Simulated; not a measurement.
## ⁸⁵Rb nuclear quadrupole resonance in RbHSeO₄

Cell: a computed structure from the Materials Project (it need not be an observed phase), taken as it stands.

```yaml
crystal:
  lattice:
    - [4.59291, 0.00000, 0.00000]
    - [0.07113, 7.49954, 0.00000]
    - [2.17893, 3.72281, 9.59714]
  atoms:
    - { symbol: Rb, position: [0.00207, 0.50883, 0.00045] }
    - { symbol: Rb, position: [0.57434, 0.08064, 0.66997] }
    - { symbol: Rb, position: [0.42557, 0.74912, 0.32951] }
    - { symbol: H, position: [0.54398, 0.12595, 0.00761] }
    - { symbol: H, position: [0.14204, 0.44749, 0.68520] }
    - { symbol: H, position: [0.85764, 0.13130, 0.31598] }
    - { symbol: Se, position: [0.01040, 0.99952, 0.99709] }
    - { symbol: Se, position: [0.69922, 0.59211, 0.66483] }
    - { symbol: Se, position: [0.29836, 0.25628, 0.33503] }
    - { symbol: O, position: [0.29347, 0.16380, 0.93677] }
    - { symbol: O, position: [0.71210, 0.10950, 0.06235] }
    - { symbol: O, position: [0.93487, 0.94048, 0.87186] }
    - { symbol: O, position: [0.05286, 0.81463, 0.13064] }
    - { symbol: O, position: [0.46713, 0.48423, 0.60945] }
    - { symbol: O, position: [0.53271, 0.09215, 0.39079] }
    - { symbol: O, position: [0.90627, 0.76420, 0.53582] }
    - { symbol: O, position: [0.08983, 0.30185, 0.46377] }
    - { symbol: O, position: [0.92434, 0.41411, 0.73958] }
    - { symbol: O, position: [0.07547, 0.15260, 0.26117] }
    - { symbol: O, position: [0.52990, 0.65522, 0.79297] }
    - { symbol: O, position: [0.46534, 0.44557, 0.20635] }
```

Atoms are numbered from 1 in the order listed; like atoms form one site, named after its first atom.

Computed with an electronic-structure code: DFT, PBE, plane waves and PAW, scalar-relativistic, 420 eV cutoff, Γ-centred 5×3×2 k-points, Fermi–Dirac smearing 0.02 eV.

⁸⁵Rb: I = 5/2, Q = 276.0 mb (year-2017 value). Static lattice, zero field.

(1) At which frequencies do the ⁸⁵Rb NQR lines lie?

(2) And for ⁸⁷Rb (I = 3/2, Q = 133.5 mb) on Rb1?

Results:

(1) For I = 5/2 and η = 0 the lines are 3|C_Q|/20 and twice that; η pulls their ratio below 2. At large η the states mix, and weaker lines appear at sums of the main ones; lines under 5 % of the strongest are left out.

```tsv
site	atoms	V_zz (10²¹ V/m²)	C_Q (MHz)	η	line frequencies (MHz)
Rb1	1	3.01	20.1	0.85	4.80, 5.45, 10.3
Rb2	2	2.48	16.6	0.85	3.95, 4.49, 8.44
Rb3	3	-2.25	-15.0	0.72	3.28, 4.17, 7.45
```

(2) C_Q scales with Q to 9.72 MHz, with lines at 5.41 MHz.

The largest force is 0.4 eV/Å, so the atoms aren't at the calculated equilibrium and relaxing them would move these values. Without spin–orbit coupling (the program notes it for Rb) the gradients can shift by some per cent, and by up to a factor of two, as the program warns.

The run behind this (21 atoms in its input) took 76 s (wall time) on one thread of Arm Neoverse V2. Launch command: `dft run input.yaml --threads 1 --pin off --max-ram 2560MiB --backend cpu --events-out ev --progress --plain --runs-dir out`. The host was shared, so the time is rough. The program was a development build.
